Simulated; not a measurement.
# Sr3V2O7, relaxed

Wanted: the geometry at rest of Sr3V2O7 (a crystal from a database, its volume scaled a little), relaxing the atoms in a fixed cell, and its electronic structure there.

All numbers below are computed with an electronic-structure code (DFT, PBE, no spin polarisation, plane waves, PAW).

## 1. The structure

It takes space group I4/mmm (No. 139, tetragonal). Conventional cell: a = 3.856 Å, b = 3.856 Å, c = 20.350 Å, α = 90.00°, β = 90.00°, γ = 90.00°. Around Sr (site symmetry 4/mmm) lie 12 O at 2.73 Å. Around Sr (site symmetry 4mm) lie 9 O at 2.49 to 2.73 Å. V (site symmetry 4mm) is surrounded by 6 O at 1.93 to 1.97 Å. O (site symmetry 4/mmm) has 2 V at 1.96 Å and 4 Sr at 2.73 Å as nearest neighbours. Around O (site symmetry 4mm) lie 1 V at 1.97 Å and 5 Sr at 2.49 to 2.73 Å. Around O (site symmetry 2mm) lie 2 V at 1.93 Å and 4 Sr at 2.65 to 2.73 Å.

In its conventional cell, by symmetry (the run takes the cell typed in the input):

```cif
data_structure
_symmetry_space_group_name_H-M 'I4/mmm'
_symmetry_Int_Tables_number 139
_cell_length_a 3.8556
_cell_length_b 3.8556
_cell_length_c 20.3495
_cell_angle_alpha 90.000
_cell_angle_beta 90.000
_cell_angle_gamma 90.000
_cell_volume 302.51
loop_
_atom_site_label
_atom_site_type_symbol
_atom_site_symmetry_multiplicity
_atom_site_Wyckoff_symbol
_atom_site_fract_x
_atom_site_fract_y
_atom_site_fract_z
_atom_site_occupancy
Sr1 Sr 2 b 0.50000 0.50000 0.00000 1
Sr2 Sr 4 e 0.50000 0.50000 0.81578 1
V1 V 4 e 0.50000 0.50000 0.59630 1
O1 O 2 a 0.00000 0.00000 0.00000 1
O2 O 4 e 0.50000 0.50000 0.69320 1
O3 O 8 g 0.50000 0.00000 0.59490 1
```

It starts from an earlier solution of the starting cell (checkpoint.read).

## 2. The relaxation

input.yaml

```yaml
crystal:
  lattice:
    - [0.0, 3.85558, 0.0]
    - [3.85558, 0.0, 0.0]
    - [1.92779, 1.92779, -10.174755]
  atoms:
    - { symbol: Sr, position: [0.5, 0.5, 0.0] }
    - { symbol: Sr, position: [0.31578, 0.31578, 0.36844] }
    - { symbol: Sr, position: [0.68422, 0.68422, 0.63156] }
    - { symbol: V, position: [0.0963, 0.0963, 0.8074] }
    - { symbol: V, position: [0.9037, 0.9037, 0.1926] }
    - { symbol: O, position: [0.0, 0.0, 0.0] }
    - { symbol: O, position: [0.1932, 0.1932, 0.6136] }
    - { symbol: O, position: [0.8068, 0.8068, 0.3864] }
    - { symbol: O, position: [0.5949, 0.0949, 0.8102] }
    - { symbol: O, position: [0.0949, 0.5949, 0.8102] }
    - { symbol: O, position: [0.4051, 0.9051, 0.1898] }
    - { symbol: O, position: [0.9051, 0.4051, 0.1898] }
  symmetry: { tolerance: 0.0003 }
kpoints:
  mp_grid: { grid: [5, 5, 5], shift: [0, 0, 0] }
magnetization:
  spin_polarized: false
scf:
  occupations: { method: fermi_dirac }
  lower_state_search: "off"
hamiltonian:
  pseudopotentials: { kind: paw }
  xc: pbe
basis:
  ecutwfc: 420
  fft_grid_basis: typed
relax:
  max_steps: 60
  f_tol: 0.03
output:
  forces: true
  stress: true
  eigenvalues: true
  populations: true
  elf: true
  write_potential: true
  volumetric_format: npy
  dos:
    e_range: [-12, 8]
    de: 0.05
    projected: { site_lists: { O: [O], Sr: [Sr], V: [V] } }
  write_density: true
  bader: false
checkpoint:
  read: saved_state
```

Launch:

```console
dft run input.yaml --threads 2 --pin off --max-ram 3584MiB --backend cpu --events-out ev --progress --plain --runs-dir out
```

Log, shortened:

```text
Warning: output.stress: scf.convergence.dr2_threshold = 1e-7 eV (the SCF's general default) is looser than the 1.2e-9 eV advised for a printed stress (1e-10 eV for each atom of the cell: 12). What an SCF threshold leaves in a stress goes as its square root, and in the free energy as the [...]
Warning: checkpoint.read: basis.xc_grid differs: saved 1, current 2 (points along each axis for each point of the dense box; where the key is left out runs that use forces, runs that use the stress, dielectric runs by a finite field, finite-displacement phonons, runs of [...]
Warning: RAYON_NUM_THREADS=2 ignored (pool sized by the plan → 2); use --threads N
[...]
Pseudopotentials: kind: paw
Pseudopotential: Sr, paw, valence charge 10, recommended cutoff 420 eV (normal), Sr.paw
Pseudopotential: V, paw, valence charge 13, recommended cutoff 420 eV (normal), V.paw
Pseudopotential: O, paw, valence charge 6, recommended cutoff 420 eV (normal), O.paw
Functional definition: PBE
[...]
Crystal: 12 atoms, lattice volume = 151.253 Å³
Basis set: ecut = 420 eV, 3007 PW (Γ), exchange–correlation on 54×54×144 points (8 copies of the dense FFT grid, shifted against one another)
Bands: 61, of which v1, the nominal top of the filled ones, is band 49 counted from 1 (48 counted from 0)
Symmetry: 16 space group operations
Space group: I4/mmm (ITA 139), of the structure as read, at distance tolerance 1.6e-3 Å
k-points: 18 of 125
[...]
SCF iter   1: F=—  HF=-20445.260810 eV  |F-HF|=—  |Δ(HF+E_count)|=         —  Δρ=8.04e-4  dr2=9.66e-4  ethr=2.16e-6  ⟨swp⟩=3.1  Hψ=7640  notcnv=0
[...]
relax step   1: F+E_penalty+E_count = -20445.26163725 eV  Δ(F+E_penalty+E_count) = +0.000e0 eV  max|allowed force component| = 4.667e-1 eV/Å  Δτ_max = 0.0000 Å  (5 SCF iters, accepted)
[...]
relax step   2: F+E_penalty+E_count = -20445.27342421 eV  Δ(F+E_penalty+E_count) = -1.179e-2 eV  max|allowed force component| = 6.505e-2 eV/Å  Δτ_max = 0.0152 Å  (5 SCF iters, dr2 threshold 1.36e-5 eV, accepted)
[...]
relax step   3: F+E_penalty+E_count = -20445.27391901 eV  Δ(F+E_penalty+E_count) = -4.948e-4 eV  max|allowed force component| = 1.044e-1 eV/Å  Δτ_max = 0.0164 Å  (7 SCF iters, accepted)
SCF iter   1: F=—  HF=-20445.275884 eV  |F-HF|=—  |Δ(HF+E_count)|=         —  Δρ=8.63e-4  dr2=3.31e-3  ethr=1.68e-5  ⟨swp⟩=2.6  Hψ=1985  notcnv=0  defer=12
```

## 3. More of the same log

The log, continued:

```text
preconditioner: auto → LDOS  [metal: Δε(μ)=0.041 eV  Ē_g=12.254 eV  σ=0.100 eV  W_gap=0.10  n_scr=44 (ndim 8)  ℏωp=26.3 eV  f_vac=0.016  D(μ)=5.06/eV (n_scr^D=42)  β→1.0]
SCF iter   2: F=—  HF=-20445.275569 eV  |F-HF|=—  |Δ(HF+E_count)|=   3.15e-4  Δρ=6.81e-4  dr2=1.01e-3  ethr=3.38e-6  ⟨swp⟩=2.0  Hψ=1822  notcnv=0  defer=12
SCF iter   3: F=—  HF=-20445.275299 eV  |F-HF|=—  |Δ(HF+E_count)|=   2.70e-4  Δρ=1.69e-4  dr2=5.62e-5  ethr=1.03e-6  ⟨swp⟩=2.0  Hψ=1638  notcnv=0  defer=12
SCF iter   4: F=—  HF=-20445.274992 eV  |F-HF|=—  |Δ(HF+E_count)|=   3.07e-4  Δρ=1.48e-4  dr2=3.27e-5  ethr=5.74e-8  ⟨swp⟩=2.0  Hψ=1762  notcnv=0  defer=12
SCF iter   5: F=—  HF=-20445.274986 eV  |F-HF|=—  |Δ(HF+E_count)|=   5.59e-6  Δρ=3.28e-5  dr2=1.63e-6  ethr=3.34e-8  ⟨swp⟩=2.0  Hψ=1659  notcnv=0  defer=12
SCF iter   6: F=—  HF=-20445.274986 eV  |F-HF|=—  |Δ(HF+E_count)|=   1.24e-7  Δρ=1.05e-5  dr2=1.57e-7  ethr=1.66e-9  ⟨swp⟩=2.2  Hψ=1434  notcnv=0  defer=12
SCF iter   7: F=-20445.274986 eV  HF=-20445.274986 eV  |F-HF|=4.10e-9  |Δ(HF+E_count)|=   1.42e-8  Δρ=2.41e-6  dr2=6.72e-9  ethr=1.02e-10  ⟨swp⟩=13.8  Hψ=7640  notcnv=0
SCF 4 converged in 7 iterations: F = -20445.274986 eV  dr2 = 6.72e-9
relax step   4: F+E_penalty+E_count = -20445.27498619 eV  Δ(F+E_penalty+E_count) = -1.067e-3 eV  max|allowed force component| = 4.927e-2 eV/Å  Δτ_max = 0.0079 Å  (7 SCF iters, accepted)
SCF iter   1: F=—  HF=-20445.275463 eV  |F-HF|=—  |Δ(HF+E_count)|=         —  Δρ=1.96e-4  dr2=1.89e-4  ethr=2.62e-6  ⟨swp⟩=2.0  Hψ=1741  notcnv=0
preconditioner: auto → LDOS  [metal: Δε(μ)=0.041 eV  Ē_g=12.252 eV  σ=0.100 eV  W_gap=0.10  n_scr=44 (ndim 8)  ℏωp=26.3 eV  f_vac=0.016  D(μ)=5.05/eV (n_scr^D=42)  β→1.0]
SCF iter   2: F=—  HF=-20445.275440 eV  |F-HF|=—  |Δ(HF+E_count)|=   2.28e-5  Δρ=1.36e-4  dr2=4.03e-5  ethr=1.93e-7  ⟨swp⟩=2.0  Hψ=1796  notcnv=0
SCF iter   3: F=—  HF=-20445.275115 eV  |F-HF|=—  |Δ(HF+E_count)|=   3.26e-4  Δρ=4.76e-5  dr2=4.84e-6  ethr=4.11e-8  ⟨swp⟩=2.0  Hψ=1893  notcnv=0
SCF iter   4: F=—  HF=-20445.275114 eV  |F-HF|=—  |Δ(HF+E_count)|=   5.62e-7  Δρ=3.91e-5  dr2=2.25e-6  ethr=4.94e-9  ⟨swp⟩=2.0  Hψ=1734  notcnv=0
SCF iter   5: F=-20445.275114 eV  HF=-20445.275114 eV  |F-HF|=7.46e-8  |Δ(HF+E_count)|=   3.83e-7  Δρ=8.49e-6  dr2=9.74e-8  ethr=1.02e-10  ⟨swp⟩=11.8  Hψ=8821  notcnv=0
SCF 5 converged in 5 iterations: F = -20445.275114 eV  dr2 = 9.74e-8
relax step   5: F+E_penalty+E_count = -20445.27511361 eV  Δ(F+E_penalty+E_count) = -1.274e-4 eV  max|allowed force component| = 2.881e-2 eV/Å  Δτ_max = 0.0014 Å  (5 SCF iters, accepted)
SCF converged after 5 iterations
Free energy (F): -20445.275114 eV
Harris-Foulkes:  -20445.275114 eV  (|F-HF|=7.46e-8)
Internal energy: -20445.111678 eV  (E = F + TS)
E sigma→0 (E₀):  -20445.193396 eV
Entropy (-TS):   -0.163436 eV (-13.620 meV/atom)
Fermi energy:    11.604584 eV
--- Per-component energies (eV) ---
  E_band       = -549.845195
  E_kinetic    = 2640.741938
  E_local      = -7262.525581  (includes V_loc(G=0)·N_el)
  E_nonlocal   = 840.506786
  E_hartree    = 2736.221487
  E_xc         = -1304.862766
  E_vxc        = -1486.060789  (∫ρ·V_xc dr)
  E_paw        = -11408.210054  (= ΣΔE_a)
  E_vpaw       = -754.981992  (= ΣTr[D̂ρ^β])
  E_aug_tail   = 0.017711  (compensation charges beyond the density's cutoff)
  E_ewald      = -6687.001199
  E_smearing   = -0.163436  (= −TS)
  E_closure    = 0.000000  (closes the sum)
  Σ components = -20445.275114   (vs F -20445.275114, Δ=0.00e0)
--- Forces (eV/Å), atoms counted from 1 ---
  atom   1  Sr    -0.00000000    -0.00000000     0.00000000
  atom   2  Sr     0.00000000     0.00000000     0.00078090
  atom   3  Sr     0.00000000     0.00000000    -0.00078090
  atom   4  V      0.00000000     0.00000000    -0.02880570
  atom   5  V      0.00000000     0.00000000     0.02880570
  atom   6  O      0.00000000    -0.00000000     0.00000000
  atom   7  O      0.00000000     0.00000000     0.01901218
  atom   8  O      0.00000000     0.00000000    -0.01901218
  atom   9  O      0.00000000     0.00000000    -0.00032236
  atom  10  O      0.00000000    -0.00000000    -0.00032236
  atom  11  O      0.00000000     0.00000000     0.00032236
  atom  12  O      0.00000000    -0.00000000     0.00032236
  max |Σ_I F_I| component: 1.36e-20 eV/Å
--- Stress (GPa, compression-positive) ---
       -0.319660       0.000000       0.000000
        0.000000      -0.319660       0.000000
        0.000000       0.000000      -0.498596
  P = ⅓ Tr σ = -0.3793 GPa (-3.793 kbar)
--- Band table (eV; the first three rows and the last of 18) ---
  k-point 0: bands = ["-54.2228", "-54.2226", "-28.0563", "-28.0557", "-28.0557", "-28.0549", "-28.0549", "-28.0412", "-23.0109", "-22.8935", "-22.8452", "-8.3394", "-8.1812", "-7.0405", "-7.0202", "-6.9834", "-6.3745", "-6.1658", "-4.9957", "-4.9957", "-4.9245", "-4.9245", "-4.8158", "-4.7938", "-4.7938", "-4.5091", "-4.3687", "5.6195", "6.3656", "6.3656", "6.3831", "6.3831", "6.8219", "6.8973", "7.5178", "7.5178", "7.5877", "7.7013", "7.9597", "8.2313", "8.2313", "8.5310", "8.5310", "8.8646", "8.8646", "9.2040", "9.2084", "9.2084", "10.6556", "10.7132", "11.1813", "11.1813", "12.1676", "12.1676", "12.8565", "12.8623", "13.3190", "14.5354", "14.6062", "14.7128", "15.3941"]
  k-point 1: bands = ["-54.2228", "-54.2226", "-28.0563", "-28.0557", "-28.0557", "-28.0549", "-28.0549", "-28.0412", "-23.0107", "-22.8942", "-22.8447", "-8.3315", "-8.1931", "-7.0406", "-7.0202", "-6.9690", "-6.3954", "-6.1493", "-4.9979", "-4.9979", "-4.9208", "-4.9208", "-4.8533", "-4.7953", "-4.7953", "-4.4819", "-4.3634", "5.5946", "6.3662", "6.3662", "6.3804", "6.3804", "6.7338", "6.9820", "7.5284", "7.5284", "7.5816", "7.8304", "7.9675", "8.2554", "8.2554", "8.5007", "8.5007", "8.8580", "8.8580", "9.0679", "9.1941", "9.1941", "10.6561", "10.7127", "11.2375", "11.2375", "12.1294", "12.1294", "12.8555", "12.8629", "13.4100", "14.4291", "14.5398", "14.7781", "15.6097"]
  k-point 2: bands = ["-54.2228", "-54.2226", "-28.0562", "-28.0557", "-28.0557", "-28.0549", "-28.0549", "-28.0412", "-23.0104", "-22.8952", "-22.8440", "-8.3149", "-8.2161", "-7.0406", "-7.0201", "-6.9435", "-6.4311", "-6.1223", "-5.0012", "-5.0012", "-4.9150", "-4.9150", "-4.9070", "-4.7978", "-4.7978", "-4.4431", "-4.3574", "5.5569", "6.3678", "6.3678", "6.3758", "6.3758", "6.6623", "7.0513", "7.5457", "7.5457", "7.5727", "7.9800", "8.1160", "8.3252", "8.3252", "8.4209", "8.4209", "8.7698", "8.8446", "8.8446", "9.1755", "9.1755", "10.6570", "10.7117", "11.3377", "11.3377", "12.0573", "12.0573", "12.8541", "12.8636", "13.5580", "14.3041", "14.4580", "14.8857", "15.5069"]
  k-point 17: bands = ["-54.2219", "-54.2217", "-28.0836", "-28.0834", "-28.0827", "-28.0826", "-28.0523", "-28.0378", "-22.9664", "-22.8292", "-22.8252", "-7.5222", "-7.2710", "-7.2475", "-7.0703", "-6.9746", "-6.4112", "-6.2996", "-5.2013", "-5.1739", "-5.1343", "-4.9880", "-4.7871", "-4.7073", "-4.6364", "-4.6063", "-4.5131", "4.7445", "4.7491", "5.1422", "5.2351", "5.2486", "5.5271", "5.7808", "5.9144", "6.0017", "6.3923", "6.4895", "7.5380", "8.1518", "8.1541", "8.4578", "8.6024", "9.0091", "9.0122", "9.1672", "9.1743", "9.4426", "12.4882", "12.5004", "12.7260", "12.7687", "12.8165", "12.8777", "14.4850", "15.5230", "15.7157", "15.9284", "16.5955", "16.6095", "17.1621"]
--- Relaxed structure (5 steps of the walk, 5 accepted, 0 SCFs on fresh bases) ---
  F+E_penalty+E_count = -20445.27511361 eV   max|allowed force component| = 2.881e-2 eV/Å
  atoms:
    - { symbol: Sr, position: [0.5, 0.5, 3.729532164360975e-20] }
    - { symbol: Sr, position: [0.31588963334014564, 0.31588963334014564, 0.3682207333197087] }
    - { symbol: Sr, position: [0.6841103666598544, 0.6841103666598544, 0.6317792666802913] }
    - { symbol: V, position: [0.09546287490554473, 0.09546287490554473, 0.8090742501889105] }
    - { symbol: V, position: [0.9045371250944553, 0.9045371250944553, 0.1909257498110893] }
    - { symbol: O, position: [-1.8647660821804894e-20, -1.8647660821804818e-20, 3.729532164360975e-20] }
    - { symbol: O, position: [0.19225317541671766, 0.19225317541671766, 0.6154936491665647] }
    - { symbol: O, position: [0.8077468245832824, 0.8077468245832824, 0.38450635083343526] }
    - { symbol: O, position: [0.5951544944951761, 0.09515449449517605, 0.8096910110096479] }
    - { symbol: O, position: [0.09515449449517605, 0.5951544944951761, 0.8096910110096479] }
    - { symbol: O, position: [0.404845505504824, 0.904845505504824, 0.19030898899035198] }
    - { symbol: O, position: [0.904845505504824, 0.404845505504824, 0.19030898899035198] }
--- Löwdin populations: 12 sites ---
  site symbol       q [e]
     0     Sr      8.2552
     1     Sr      8.2873
     2     Sr      8.2873
     3      V     11.8297
     4      V     11.8297
     5      O      6.8748
     6      O      7.0889
     7      O      7.0889
     8      O      6.8786
     9      O      6.8786
    10      O      6.8786
    11      O      6.8786
  spilling = 0.009629 (of n_electrons = 98.000000)
```

Wall time 36 s (2 threads of Arm Neoverse V1, shared host); peak memory 0.53 GiB.

The steps of the relaxation:

| step | energy from step 1 (eV/cell) | largest force component (eV/Å) |
| --- | --- | --- |
| 1 | 0.0000 | 0.4667 |
| 2 | -0.0118 | 0.0650 |
| 3 | -0.0123 | 0.1044 |
| 4 | -0.0133 | 0.0493 |
| 5 | -0.0135 | 0.0288 |

Step 1 is the start.

The largest move, 0.02 Å, is shared by several atoms, O8 among them.

## 4. States by energy

States per cell by energy window, from dos.tsv and pdos.tsv (tetrahedra; eV from the Fermi level):

| from | to | total | O p | V d |
| --- | --- | --- | --- | --- |
| -4.5 | -4.0 | 3.30 | 2.69 | 0.41 |
| -4.0 | -3.5 | 3.79 | 3.30 | 0.20 |
| -3.5 | -3.0 | 5.92 | 5.37 | 0.25 |
| -3.0 | -2.5 | 6.25 | 5.85 | 0.13 |
| -2.5 | -2.0 | 2.69 | 2.60 | 0.01 |
| -2.0 | -1.5 | 0.00 | 0.00 | 0.00 |
| -1.5 | -1.0 | 0.00 | 0.00 | 0.00 |
| -1.0 | -0.5 | 0.13 | 0.01 | 0.12 |
| -0.5 | 0.0 | 1.54 | 0.24 | 1.26 |
| 0.0 | 0.5 | 2.35 | 0.43 | 1.85 |
| 0.5 | 1.0 | 6.03 | 1.29 | 4.48 |
| 1.0 | 1.5 | 2.04 | 0.41 | 1.50 |
| 1.5 | 2.0 | 0.80 | 0.07 | 0.62 |

## 5. Charges

Gathered by element (positive charge: electrons given up): Löwdin charges also hold the electrons that the projection spills.

| element | atoms | Löwdin charge (e) |
| --- | --- | --- |
| Sr | 3 | +1.71 to +1.75 |
| V | 2 | +1.17 |
| O | 7 | -1.09 to -0.88 |

Löwdin charges rest on a small set of atomic orbitals that misses 1.0 % of the electrons, so they need not add up to the cell's charge and can differ from Bader's even in sign.

## 6. Maps of the fields

Maps in the plane spanned by a and b at height 0.809 along c (axes of the input's cell), one cell: a runs left to right (12 points from zero), b bottom to top (12 points), 90° apart. These are the smooth PAW fields, not the true ones near the nuclei.

Valence density. Values in e/Å³, 12 rows by 12 columns:
```
 1.18  2.05  1.51  0.53  0.28  0.41  0.82  1.22  0.97  0.50  0.28  0.39
 0.54  0.74  0.62  0.35  0.19  0.17  0.23  0.29  0.26  0.19  0.17  0.28
 1.28  2.09  1.58  0.67  0.24  0.11  0.09  0.09  0.09  0.10  0.19  0.50
 3.61  6.02  4.62  1.47  0.37  0.12  0.06  0.05  0.05  0.09  0.26  0.97
 4.88  7.59  6.10  1.93  0.43  0.12  0.05  0.04  0.05  0.09  0.29  1.22
 2.81  4.85  3.62  1.20  0.33  0.11  0.06  0.05  0.06  0.09  0.23  0.82
 0.93  1.42  1.12  0.53  0.22  0.12  0.11  0.12  0.12  0.11  0.17  0.41
 0.52  0.74  0.61  0.34  0.20  0.22  0.33  0.43  0.37  0.24  0.19  0.28
 1.97  3.52  2.57  0.79  0.34  0.53  1.20  1.93  1.47  0.67  0.35  0.53
 6.95 12.20  9.01  2.57  0.61  1.12  3.62  6.10  4.62  1.58  0.62  1.51
 9.45 16.30 12.20  3.52  0.74  1.42  4.85  7.59  6.02  2.09  0.74  2.05
 5.33  9.45  6.95  1.97  0.52  0.93  2.81  4.88  3.61  1.28  0.54  1.18
```

ELF. Ten even steps from '0' (0.01) to '9' (0.83):
```
354115999711
233211465211
999830010027
968971000059
826982000169
989961000049
899620121015
111112687311
576216999821
999619968934
989719826935
899518989923
```

Atoms within 0.2 Å of the plane, in fractions of a and b: V at (0.10, 0.10), O at (0.60, 0.10), O at (0.10, 0.60).

At the density minimum on some short contacts:

| contact | length (Å) | minimum at (fraction) | density (e/Å³) | ELF |
| --- | --- | --- | --- | --- |
| V4–O9 | 1.928 | deep in a PAW sphere | – | – |
| Sr2–O7 | 2.516 | 0.53 | 0.241 | 0.09 |

```
fraction  V4–O9  Sr2–O7
     0.2   9.01    2.68
     0.3    3.9    1.57
     0.4   1.29   0.562
     0.5  0.721   0.249
     0.6   1.06   0.339
     0.7   2.26   0.916
     0.8   4.65    2.96
```

(Smooth valence density in e/Å³ at fractions of each contact.)

## 7. Summary of results

| quantity | value |
| --- | --- |
| moves | 4 |
| energy gained | 1.1 meV/atom |
| largest move | 0.02 Å (O) |
| space group (0.01 Å), before / after | I4/mmm / I4/mmm |
| pressure left in the fixed cell | -0.4 GPa |
| character | metal |
| density of states, mean within 0.25 eV of the Fermi level | 5 per eV per cell |

What this shows: In the fixed cell the largest move of an atom is 0.02 Å; the energy fell by 1.1 meV per atom. With 16 symmetry operations imposed, the end may be a saddle point towards distortions that break them. Bands cross the Fermi level: a metal; within 0.25 eV of the Fermi level the density of states averages 5 per eV per cell, mostly V d (79 %) and O p (18 %). For an open-shell oxide or halide, a metal at this level may be the functional's error.

Keep in mind: a 3d oxide or halide that comes out metallic without a U or exact exchange, which may be an insulator in nature; no spin polarisation, so a magnetic state may lie lower; the k mesh is coarse for a cell without a gap; the SCF threshold is loose for a stress.
